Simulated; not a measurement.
Cell and atoms are relaxed with the symmetry kept. Start:

Space group Cmmm (No. 65). a = 3.712 Å, b = 4.103 Å, c = 3.819 Å, α = 90.00°, β = 90.00°, γ = 90.00°
```csv
atom,site,symmetry,x,y,z
Ti,2b,mmm,0.0000,0.5000,0.0000
Si,2d,mmm,0.0000,0.0000,0.5000
```

Theory: DFT PBE, scalar-relativistic, plane waves, PAW.

Settings: cutoff 420 eV, Γ-centred mesh 10×6×10 on the computed 8-atom cell, Gaussian smearing of 0.10 eV; no spin polarisation.

What does it relax to?

The volume goes up by 0.08 Å³/atom to 14.62 Å³/atom, and the energy falls by 3.2 meV/atom. Final structure:
```cif
data_structure
_symmetry_space_group_name_H-M 'P 1'
_symmetry_Int_Tables_number 1
_cell_length_a 3.6297
_cell_length_b 7.6277
_cell_length_c 4.2237
_cell_angle_alpha 90.000
_cell_angle_beta 90.000
_cell_angle_gamma 90.000
_cell_volume 116.94
loop_
_atom_site_label
_atom_site_type_symbol
_atom_site_fract_x
_atom_site_fract_y
_atom_site_fract_z
_atom_site_occupancy
Ti1 Ti 0.00000 0.50000 0.05075 1
Ti2 Ti 0.50000 0.50000 0.55075 1
Ti3 Ti 0.50000 0.00000 0.55075 1
Ti4 Ti 0.00000 0.00000 0.05075 1
Si1 Si 0.00000 0.75000 0.55075 1
Si2 Si 0.00000 0.25000 0.55075 1
Si3 Si 0.50000 0.25000 0.05075 1
Si4 Si 0.50000 0.75000 0.05075 1
```

Course of the relaxation (steps run on the plane waves of an earlier cell, and the basis is chosen afresh near the end, so energy and pressure can step there; trial steps that raised the energy were taken back; energies are free energies):

```csv
step,E − E_final (meV/atom),largest force component (eV/Å),P (GPa),V (Å³/atom)
1,3.2,0.002,0.04,14.54
2,1.7,0.001,-0.08,14.57
3,10.6,0.023,4.01,14.31
4,0.4,0.003,-0.46,14.64
5,0.5,0.003,0.48,14.59
6,0.0,0.001,-0.03,14.62
7,0.0,0.000,0.00,14.62
8,0.0,0.000,0.00,14.62
```

A run of the PBE cell relaxation behind this (8 atoms in its input) needed 8.4 min (wall time) on one thread of Intel Xeon Platinum 8259CL (Skylake/Cascade Lake), with a peak memory of 0.85 GiB. The command was `dft run input.yaml --threads 1 --pin off --max-ram 2560MiB --backend cpu --events-out ev --progress --plain --runs-dir out`. The host was shared, and the program was a development build.
